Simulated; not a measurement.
# InPt3: energies, forces and stress near the listed structure

Aim: see how energy, forces, stress and gap of InPt3 answer to moves of single atoms, further strains and shifts, swapped elements, distortions that keep the symmetry, other functionals. Nothing is relaxed unless a step says so.

Computed with an electronic-structure code (DFT PBE, scalar-relativistic, plane waves, PAW, unless a step's input says otherwise).

1 further run of the same task is left out (set aside as unsound or not needed).

**1. The structure to begin with**

Symmetry: Pm-3m, No. 221, cubic system. Conventional cell: a = 3.988 Å, b = 3.988 Å, c = 3.988 Å, α = 90.00°, β = 90.00°, γ = 90.00°. In (site symmetry m-3m) has 12 Pt at 2.82 Å as nearest neighbours. Around Pt (site symmetry 4/mmm) lie 4 In at 2.82 Å and 8 Pt at 2.82 Å.

Coordinates:

```
CELL_PARAMETERS angstrom
3.98800 0.00000 0.00000
0.00000 3.98800 0.00000
0.00000 0.00000 3.98800
ATOMIC_POSITIONS crystal
In 0.00000 0.00000 0.00000
Pt 0.50000 0.50000 0.00000
Pt 0.00000 0.50000 0.50000
Pt 0.50000 0.00000 0.50000
```

The structure comes from the Crystallography Open Database.

**2. One element swapped, cell strained: In → Al, first probe**

Against the listed cell: Al takes all sites of In, and lengths are scaled by 0.977 as a first guess of the size; strain xx, yy, zz, yz, xz, xy = -3.6, -3.6, -3.6, +0.0, +0.0, +0.0 %.

File input.yaml:

```yaml
crystal:
  lattice:
    - [3.7563595578, 0.0, 0.0]
    - [0.0, 3.7563595578, 0.0]
    - [0.0, 0.0, 3.7563595578]
  atoms:
    - { symbol: Al, position: [0.0, 0.0, 0.0] }
    - { symbol: Pt, position: [0.5, 0.5, 0.0] }
    - { symbol: Pt, position: [0.0, 0.5, 0.5] }
    - { symbol: Pt, position: [0.5, 0.0, 0.5] }
basis:
  ecutwfc: 420
kpoints:
  mp_grid: { grid: [6, 6, 6] }
hamiltonian:
  xc: pbe
scf:
  occupations: { method: gaussian, width: 0.1 }
output:
  forces: true
  stress: true
  eigenvalues: true
```

The program printed (excerpt; [...] marks lines left out):

```text
Warning: RAYON_NUM_THREADS=1 ignored (pool sized by the plan → 1); use --threads N
[...]
Pseudopotentials: kind: paw
Pseudopotential: Al, paw, valence charge 3, recommended cutoff 420 eV (normal), Al.paw
Pseudopotential: Pt, paw, valence charge 18, recommended cutoff 420 eV (normal), Pt.paw
Functional definition: PBE
[...]
Crystal: 4 atoms, lattice volume = 53.003 Å³
Basis set: ecut = 420 eV, 1021 PW (Γ), exchange–correlation on 54×54×54 points (8 copies of the dense FFT grid, shifted against one another)
Bands: 35, of which v1, the nominal top of the filled ones, is band 29 counted from 1 (28 counted from 0)
Symmetry: 48 space group operations
Space group: Pm-3m (ITA 221), of the structure as read, at distance tolerance 3.8e-5 Å
k-points: 20 of 216
[...]
SCF iter   1: F=—  HF=-38108.494876 eV  |F-HF|=—  |Δ(HF+E_count)|=         —  Δρ=8.70e-3  dr2=3.63e-2  ethr=1.77e-3  ⟨swp⟩=6.3  Hψ=2680  notcnv=0
[...]
SCF iter   6: F=-38108.487602 eV  HF=-38108.487602 eV  |F-HF|=3.09e-9  |Δ(HF+E_count)|=   2.52e-7  Δρ=7.86e-6  dr2=2.09e-8  ethr=1.75e-10  ⟨swp⟩=7.6  Hψ=2800  notcnv=0
[...]
SCF converged after 6 iterations
Free energy (F): -38108.487602 eV
[...]
E sigma→0 (E₀):  -38108.480660 eV
Entropy (-TS):   -0.013883 eV (-3.471 meV/atom)
Fermi energy:    23.156509 eV
[...]
--- Forces (eV/Å), atoms counted from 1 ---
  atom   1  Al    -0.00000000    -0.00000000    -0.00000000
  atom   2  Pt     0.00000000    -0.00000000     0.00000000
  atom   3  Pt     0.00000000    -0.00000000    -0.00000000
  atom   4  Pt    -0.00000000    -0.00000000    -0.00000000
[...]
--- Stress (GPa, compression-positive) ---
       39.662942       0.000000       0.000000
        0.000000      39.662942      -0.000000
        0.000000       0.000000      39.662942
  P = ⅓ Tr σ = 39.6629 GPa (396.629 kbar)
--- Band table (eV; the first three rows and the last of 20) ---
[...]
```

Wall time 3.3 s (1 thread of an Arm CPU, shared host); peak memory 0.3 GiB.

**3. Substitution of an element, cell strained: In → Al**

input.yaml: that of step 2 with these lines changed.

```diff
@@ -13,3 +13,3 @@
 kpoints:
-  mp_grid: { grid: [6, 6, 6] }
+  mp_grid: { grid: [12, 12, 12] }
 hamiltonian:
@@ -22 +22,2 @@
   eigenvalues: true
+  populations: true
```

The program printed (excerpt; [...] marks lines left out):

```text
Warning: RAYON_NUM_THREADS=1 ignored (pool sized by the plan → 1); use --threads N
[...]
Pseudopotentials: kind: paw
Pseudopotential: Al, paw, valence charge 3, recommended cutoff 420 eV (normal), Al.paw
Pseudopotential: Pt, paw, valence charge 18, recommended cutoff 420 eV (normal), Pt.paw
Functional definition: PBE
[...]
Crystal: 4 atoms, lattice volume = 53.003 Å³
Basis set: ecut = 420 eV, 1021 PW (Γ), exchange–correlation on 54×54×54 points (8 copies of the dense FFT grid, shifted against one another)
Bands: 35, of which v1, the nominal top of the filled ones, is band 29 counted from 1 (28 counted from 0)
Symmetry: 48 space group operations
Space group: Pm-3m (ITA 221), of the structure as read, at distance tolerance 3.8e-5 Å
k-points: 84 of 1728
[...]
SCF iter   1: F=—  HF=-38108.506524 eV  |F-HF|=—  |Δ(HF+E_count)|=         —  Δρ=9.55e-3  dr2=4.57e-2  ethr=1.77e-3  ⟨swp⟩=6.2  Hψ=11351  notcnv=0
[...]
SCF converged after 6 iterations
Free energy (F): -38108.497422 eV
[...]
E sigma→0 (E₀):  -38108.490202 eV
Entropy (-TS):   -0.014441 eV (-3.610 meV/atom)
Fermi energy:    23.138631 eV
[...]
--- Forces (eV/Å), atoms counted from 1 ---
  atom   1  Al    -0.00000000     0.00000000    -0.00000000
  atom   2  Pt     0.00000000    -0.00000000    -0.00000000
  atom   3  Pt     0.00000000     0.00000000    -0.00000000
  atom   4  Pt    -0.00000000    -0.00000000    -0.00000000
[...]
--- Stress (GPa, compression-positive) ---
       39.556223       0.000000       0.000000
        0.000000      39.556223       0.000000
        0.000000       0.000000      39.556223
  P = ⅓ Tr σ = 39.5562 GPa (395.562 kbar)
--- Band table (eV; the first three rows and the last of 84) ---
[...]
--- Löwdin populations: 4 sites ---
  site symbol       q [e]
     0     Al      3.3505
     1     Pt     17.7108
     2     Pt     17.7108
     3     Pt     17.7108
  spilling = 0.009071 (of n_electrons = 57.000000)
```

Wall time 15 s (1 thread of an Arm CPU, shared host); peak memory 0.37 GiB.

Per atom:

```csv
atom,Löwdin electrons
Al1,3.35
Pt2,17.71
Pt3,17.71
Pt4,17.71
```

The Löwdin counts miss 0.52 of the 57 electrons, which the atomic orbitals do not span, so they are no charges.

**4. A distortion that keeps the symmetry**

Against the listed cell: strain xx, yy, zz, yz, xz, xy = -3.3, -3.3, -3.3, +0.0, +0.0, +0.0 %.

File input.yaml:

```yaml
crystal:
  lattice:
    - [3.85547876, 0.0, 0.0]
    - [0.0, 3.85547876, 0.0]
    - [0.0, 0.0, 3.85547876]
  atoms:
    - { symbol: In, position: [0.0, 0.0, 0.0] }
    - { symbol: Pt, position: [0.5, 0.5, 0.0] }
    - { symbol: Pt, position: [0.0, 0.5, 0.5] }
    - { symbol: Pt, position: [0.5, 0.0, 0.5] }
basis:
  ecutwfc: 420
kpoints:
  mp_grid: { grid: [10, 10, 10] }
hamiltonian:
  xc: pbe
scf:
  occupations: { method: gaussian, width: 0.1 }
output:
  forces: true
  stress: true
  eigenvalues: true
  populations: true
```

The program printed (excerpt; [...] marks lines left out):

```text
Warning: RAYON_NUM_THREADS=1 ignored (pool sized by the plan → 1); use --threads N
[...]
Pseudopotentials: kind: paw
Pseudopotential: In, paw, valence charge 13, recommended cutoff 420 eV (normal), In.paw
Pseudopotential: Pt, paw, valence charge 18, recommended cutoff 420 eV (normal), Pt.paw
Functional definition: PBE
[...]
Crystal: 4 atoms, lattice volume = 57.311 Å³
Basis set: ecut = 420 eV, 1141 PW (Γ), exchange–correlation on 54×54×54 points (8 copies of the dense FFT grid, shifted against one another)
Bands: 41, of which v1, the nominal top of the filled ones, is band 34 counted from 1 (33 counted from 0)
Symmetry: 48 space group operations
Space group: Pm-3m (ITA 221), of the structure as read, at distance tolerance 3.9e-5 Å
k-points: 56 of 1000
[...]
SCF iter   1: F=—  HF=-43167.278420 eV  |F-HF|=—  |Δ(HF+E_count)|=         —  Δρ=5.02e-3  dr2=1.35e-2  ethr=1.77e-3  ⟨swp⟩=6.4  Hψ=8670  notcnv=0  defer=10
[...]
SCF converged after 6 iterations
Free energy (F): -43167.277559 eV
[...]
E sigma→0 (E₀):  -43167.271602 eV
Entropy (-TS):   -0.011914 eV (-2.978 meV/atom)
Fermi energy:    23.924700 eV
[...]
--- Forces (eV/Å), atoms counted from 1 ---
  atom   1  In     0.00000000     0.00000000     0.00000000
  atom   2  Pt     0.00000000    -0.00000000     0.00000000
  atom   3  Pt     0.00000000     0.00000000    -0.00000000
  atom   4  Pt     0.00000000    -0.00000000    -0.00000000
[...]
--- Stress (GPa, compression-positive) ---
       42.790859       0.000000       0.000000
        0.000000      42.790859       0.000000
       -0.000000       0.000000      42.790859
  P = ⅓ Tr σ = 42.7909 GPa (427.909 kbar)
--- Band table (eV; the first three rows and the last of 56) ---
[...]
--- Löwdin populations: 4 sites ---
  site symbol       q [e]
     0     In     13.3829
     1     Pt     17.7311
     2     Pt     17.7311
     3     Pt     17.7311
  spilling = 0.006326 (of n_electrons = 67.000000)
```

Wall time 13 s (1 thread of an Arm CPU, shared host); peak memory 0.37 GiB.

Per atom:

| atom | Löwdin electrons |
| --- | --- |
| In1 | 13.38 |
| Pt2 | 17.73 |
| Pt3 | 17.73 |
| Pt4 | 17.73 |

The Löwdin counts miss 0.42 of the 67 electrons, which the atomic orbitals do not span, so they are no charges.

**5. One atom moved**

The change: atom 1 (In) moved by 0.09 Å.

input.yaml: that of step 4 with these lines changed.

```diff
@@ -2,7 +2,7 @@
   lattice:
-    - [3.85547876, 0.0, 0.0]
-    - [0.0, 3.85547876, 0.0]
-    - [0.0, 0.0, 3.85547876]
+    - [3.988, 0.0, 0.0]
+    - [0.0, 3.988, 0.0]
+    - [0.0, 0.0, 3.988]
   atoms:
-    - { symbol: In, position: [0.0, 0.0, 0.0] }
+    - { symbol: In, position: [0.0, 0.0225677031, 0.0] }
     - { symbol: Pt, position: [0.5, 0.5, 0.0] }
```

The program printed (excerpt; [...] marks lines left out):

```text
Warning: RAYON_NUM_THREADS=1 ignored (pool sized by the plan → 1); use --threads N
[...]
Pseudopotentials: kind: paw
Pseudopotential: In, paw, valence charge 13, recommended cutoff 420 eV (normal), In.paw
Pseudopotential: Pt, paw, valence charge 18, recommended cutoff 420 eV (normal), Pt.paw
Functional definition: PBE
[...]
Crystal: 4 atoms, lattice volume = 63.426 Å³
Basis set: ecut = 420 eV, 1237 PW (Γ), exchange–correlation on 54×54×54 points (8 copies of the dense FFT grid, shifted against one another)
Bands: 41, of which v1, the nominal top of the filled ones, is band 34 counted from 1 (33 counted from 0)
Symmetry: 8 space group operations
Space group: P4mm (ITA 99), of the structure as read, at distance tolerance 4.0e-5 Å
k-points: 126 of 1000 (time reversal used)
[...]
SCF converged after 6 iterations
Free energy (F): -43168.190547 eV
[...]
E sigma→0 (E₀):  -43168.183807 eV
Entropy (-TS):   -0.013482 eV (-3.370 meV/atom)
Fermi energy:    20.965447 eV
[...]
--- Forces (eV/Å), atoms counted from 1 ---
  atom   1  In     0.00000000    -0.81380973     0.00000000
  atom   2  Pt     0.00000000     0.48443415     0.00000000
  atom   3  Pt    -0.00000000     0.48443415     0.00000000
  atom   4  Pt     0.00000000    -0.15505537     0.00000000
[...]
--- Stress (GPa, compression-positive) ---
       10.496843       0.000000       0.000000
        0.000000      10.549989       0.000000
        0.000000       0.000000      10.496843
  P = ⅓ Tr σ = 10.5146 GPa (105.146 kbar)
--- Band table (eV; the first three rows and the last of 126) ---
[...]
--- Löwdin populations: 4 sites ---
  site symbol       q [e]
     0     In     13.3619
     1     Pt     17.7444
     2     Pt     17.7444
     3     Pt     17.7445
  spilling = 0.006041 (of n_electrons = 67.000000)
```

Run time: 58 s. Hardware: 1 thread of an Arm CPU, shared host; peak memory 0.46 GiB.

Per atom:

```csv
atom,Löwdin electrons
In1,13.36
Pt2,17.74
Pt3,17.74
Pt4,17.74
```

The Löwdin counts miss 0.40 of the 67 electrons, which the atomic orbitals do not span, so they are no charges.

Sizes of the forces (eV/Å): In1 0.81, Pt2 0.48, Pt3 0.48, Pt4 0.16.

**6. A distortion that keeps the symmetry**

The change: strain xx, yy, zz, yz, xz, xy = +1.7, +1.7, +1.7, +0.0, +0.0, +0.0 %.

input.yaml: that of step 5 with these lines changed.

```diff
@@ -2,7 +2,7 @@
   lattice:
-    - [3.988, 0.0, 0.0]
-    - [0.0, 3.988, 0.0]
-    - [0.0, 0.0, 3.988]
+    - [4.05587576, 0.0, 0.0]
+    - [0.0, 4.05587576, 0.0]
+    - [0.0, 0.0, 4.05587576]
   atoms:
-    - { symbol: In, position: [0.0, 0.0225677031, 0.0] }
+    - { symbol: In, position: [0.0, 0.0, 0.0] }
     - { symbol: Pt, position: [0.5, 0.5, 0.0] }
```

The program printed (excerpt; [...] marks lines left out):

```text
Warning: RAYON_NUM_THREADS=1 ignored (pool sized by the plan → 1); use --threads N
[...]
Pseudopotentials: kind: paw
Pseudopotential: In, paw, valence charge 13, recommended cutoff 420 eV (normal), In.paw
Pseudopotential: Pt, paw, valence charge 18, recommended cutoff 420 eV (normal), Pt.paw
Functional definition: PBE
[...]
Crystal: 4 atoms, lattice volume = 66.720 Å³
Basis set: ecut = 420 eV, 1309 PW (Γ), exchange–correlation on 60×60×60 points (8 copies of the dense FFT grid, shifted against one another)
Bands: 41, of which v1, the nominal top of the filled ones, is band 34 counted from 1 (33 counted from 0)
Symmetry: 48 space group operations
Space group: Pm-3m (ITA 221), of the structure as read, at distance tolerance 4.1e-5 Å
k-points: 56 of 1000
[...]
SCF iter   1: F=—  HF=-43168.313672 eV  |F-HF|=—  |Δ(HF+E_count)|=         —  Δρ=4.55e-3  dr2=1.06e-2  ethr=1.77e-3  ⟨swp⟩=6.0  Hψ=8236  notcnv=0  defer=10
[...]
SCF converged after 6 iterations
Free energy (F): -43168.314802 eV
[...]
E sigma→0 (E₀):  -43168.307278 eV
Entropy (-TS):   -0.015048 eV (-3.762 meV/atom)
Fermi energy:    19.606286 eV
[...]
--- Forces (eV/Å), atoms counted from 1 ---
  atom   1  In    -0.00000000    -0.00000000    -0.00000000
  atom   2  Pt     0.00000000    -0.00000000    -0.00000000
  atom   3  Pt     0.00000000     0.00000000     0.00000000
  atom   4  Pt     0.00000000    -0.00000000     0.00000000
[...]
--- Stress (GPa, compression-positive) ---
       -0.980564       0.000000       0.000000
        0.000000      -0.980564       0.000000
        0.000000       0.000000      -0.980564
  P = ⅓ Tr σ = -0.9806 GPa (-9.806 kbar)
--- Band table (eV; the first three rows and the last of 56) ---
[...]
--- Löwdin populations: 4 sites ---
  site symbol       q [e]
     0     In     13.3491
     1     Pt     17.7525
     2     Pt     17.7525
     3     Pt     17.7525
  spilling = 0.005872 (of n_electrons = 67.000000)
```

It took 15 s on 1 thread of an Arm CPU, shared host; peak memory 0.39 GiB.

By site:

| atom | Löwdin electrons |
| --- | --- |
| In1 | 13.35 |
| Pt2 | 17.75 |
| Pt3 | 17.75 |
| Pt4 | 17.75 |

The Löwdin counts miss 0.39 of the 67 electrons, which the atomic orbitals do not span, so they are no charges.

**7. One atom moved**

What differs from the listed cell: atom 4 (Pt) moved by 0.15 Å.

File input.yaml:

```yaml
crystal:
  lattice:
    - [3.988, 0.0, 0.0]
    - [0.0, 3.988, 0.0]
    - [0.0, 0.0, 3.988]
  atoms:
    - { symbol: In, position: [0.0, 0.0, 0.0] }
    - { symbol: Pt, position: [0.5, 0.5, 0.0] }
    - { symbol: Pt, position: [0.0, 0.5, 0.5] }
    - { symbol: Pt, position: [0.5029613842, -0.0365446339, 0.4916023069] }
basis:
  ecutwfc: 420
kpoints:
  mp_grid: { grid: [10, 10, 10] }
hamiltonian:
  xc: pbe
scf:
  occupations: { method: gaussian, width: 0.1 }
output:
  forces: true
  stress: true
  eigenvalues: true
```

The program printed (excerpt; [...] marks lines left out):

```text
Warning: RAYON_NUM_THREADS=1 ignored (pool sized by the plan → 1); use --threads N
[...]
Pseudopotentials: kind: paw
Pseudopotential: In, paw, valence charge 13, recommended cutoff 420 eV (normal), In.paw
Pseudopotential: Pt, paw, valence charge 18, recommended cutoff 420 eV (normal), Pt.paw
Functional definition: PBE
[...]
Crystal: 4 atoms, lattice volume = 63.426 Å³
Basis set: ecut = 420 eV, 1237 PW (Γ), exchange–correlation on 54×54×54 points (8 copies of the dense FFT grid, shifted against one another)
Bands: 41, of which v1, the nominal top of the filled ones, is band 34 counted from 1 (33 counted from 0)
Symmetry: 1 space group operations
Space group: P1 (ITA 1), of the structure as read, at distance tolerance 4.0e-5 Å
k-points: 504 of 1000 (time reversal used)
[...]
SCF iter   1: F=—  HF=-43168.096466 eV  |F-HF|=—  |Δ(HF+E_count)|=         —  Δρ=4.30e-3  dr2=9.25e-3  ethr=1.77e-3  ⟨swp⟩=6.2  Hψ=75269  notcnv=0  defer=103
[...]
SCF iter   6: F=-43168.097981 eV  HF=-43168.097981 eV  |F-HF|=9.64e-9  |Δ(HF+E_count)|=   1.09e-8  Δρ=6.13e-6  dr2=2.44e-8  ethr=1.49e-10  ⟨swp⟩=8.0  Hψ=86712  notcnv=0
[...]
SCF converged after 6 iterations
Free energy (F): -43168.097981 eV
[...]
E sigma→0 (E₀):  -43168.090862 eV
Entropy (-TS):   -0.014239 eV (-3.560 meV/atom)
Fermi energy:    20.987732 eV
[...]
--- Forces (eV/Å), atoms counted from 1 ---
  atom   1  In     0.06297969     0.25267963    -0.17772109
  atom   2  Pt    -0.01945284    -0.97426650    -0.24507783
  atom   3  Pt     0.08629175    -0.96816424     0.05513901
  atom   4  Pt    -0.12981879     1.68974909     0.36765993
[...]
--- Stress (GPa, compression-positive) ---
       11.576676      -0.135075      -0.019119
       -0.135075      11.708263       0.385826
       -0.019119       0.385827      11.575437
  P = ⅓ Tr σ = 11.6201 GPa (116.201 kbar)
--- Band table (eV; the first three rows and the last of 504) ---
[...]
```

Run time: 2.9 min. Hardware: 1 thread of an Arm CPU, shared host; peak memory 1 GiB.

**8. Functional and cell changed: LDA**

The change: strain xx, yy, zz, yz, xz, xy = -2.4, -2.4, -2.4, +0.0, +0.0, +0.0 %.

File input.yaml:

```yaml
crystal:
  lattice:
    - [3.8908922, 0.0, 0.0]
    - [0.0, 3.8908922, 0.0]
    - [0.0, 0.0, 3.8908922]
  atoms:
    - { symbol: In, position: [0.0, 0.0, 0.0] }
    - { symbol: Pt, position: [0.5, 0.5, 0.0] }
    - { symbol: Pt, position: [0.0, 0.5, 0.5] }
    - { symbol: Pt, position: [0.5, 0.0, 0.5] }
basis:
  ecutwfc: 420
kpoints:
  mp_grid: { grid: [10, 10, 10] }
hamiltonian:
  xc: lda
scf:
  occupations: { method: gaussian, width: 0.1 }
output:
  forces: true
  stress: true
  eigenvalues: true
```

The program printed (excerpt; [...] marks lines left out):

```text
Warning: RAYON_NUM_THREADS=1 ignored (pool sized by the plan → 1); use --threads N
[...]
Pseudopotentials: kind: paw
Pseudopotential: In, paw, valence charge 13, recommended cutoff 420 eV (normal), In.paw
Pseudopotential: Pt, paw, valence charge 18, recommended cutoff 420 eV (normal), Pt.paw
Functional definition: SPW92
[...]
Crystal: 4 atoms, lattice volume = 58.904 Å³
Basis set: ecut = 420 eV, 1189 PW (Γ)
Bands: 41, of which v1, the nominal top of the filled ones, is band 34 counted from 1 (33 counted from 0)
Symmetry: 48 space group operations
Space group: Pm-3m (ITA 221), of the structure as read, at distance tolerance 3.9e-5 Å
k-points: 56 of 1000
[...]
SCF iter   1: F=—  HF=-42193.513901 eV  |F-HF|=—  |Δ(HF+E_count)|=         —  Δρ=1.04e-2  dr2=5.31e-2  ethr=1.77e-3  ⟨swp⟩=6.2  Hψ=8595  notcnv=0  defer=10
[...]
SCF iter   6: F=-42193.499309 eV  HF=-42193.499309 eV  |F-HF|=3.99e-8  |Δ(HF+E_count)|=   1.58e-6  Δρ=1.29e-5  dr2=8.39e-8  ethr=1.49e-10  ⟨swp⟩=7.7  Hψ=11539  notcnv=0
[...]
SCF converged after 6 iterations
Free energy (F): -42193.499309 eV
[...]
E sigma→0 (E₀):  -42193.493078 eV
Entropy (-TS):   -0.012461 eV (-3.115 meV/atom)
Fermi energy:    22.705182 eV
[...]
--- Forces (eV/Å), atoms counted from 1 ---
  atom   1  In     0.00000000    -0.00000000     0.00000000
  atom   2  Pt     0.00000000    -0.00000000     0.00000000
  atom   3  Pt     0.00000000     0.00000000     0.00000000
  atom   4  Pt     0.00000000    -0.00000000     0.00000000
[...]
--- Stress (GPa, compression-positive) ---
       16.001495      -0.000000       0.000000
        0.000000      16.001495       0.000000
        0.000000       0.000000      16.001495
  P = ⅓ Tr σ = 16.0015 GPa (160.015 kbar)
--- Band table (eV; the first three rows and the last of 56) ---
[...]
```

It took 11 s on 1 thread of an Arm CPU, shared host; peak memory 0.38 GiB.

**9. All points side by side**

```
step                                                case  energy (meV/atom)  pressure (GPa)  largest force (eV/Å)  gap on the mesh (eV)
   3  substitution of an element, cell strained: In → Al                n/a            39.6                  0.00                  0.00
   4                a distortion that keeps the symmetry               +0.0            42.8                  0.00                  0.00
   5                                      one atom moved             -228.1            10.5                  0.81                  0.00
   6                a distortion that keeps the symmetry             -258.9            -1.0                  0.00                  0.00
   7                                      one atom moved             -204.8            11.6                  1.73                  0.00
   8                    functional and cell changed: LDA                n/a            16.0                  0.00                  0.00
```

Energies are counted from step 4, with the smearing taken to zero. Other atoms or functionals have another zero of energy (n/a). A gap of 0.00 means none on the mesh at this level.

**Reading.** Among the distorted cells of the listed formula and level the largest force, 1.73 eV/Å, acts on Pt4 in step 7. The pressure is 42.8 GPa in the smallest cell and -1.0 GPa in the largest; between them shape and moved atoms count too. The distorted cells of the listed formula and level show no gap on the mesh. The runs treat Pt without spin-orbit coupling.
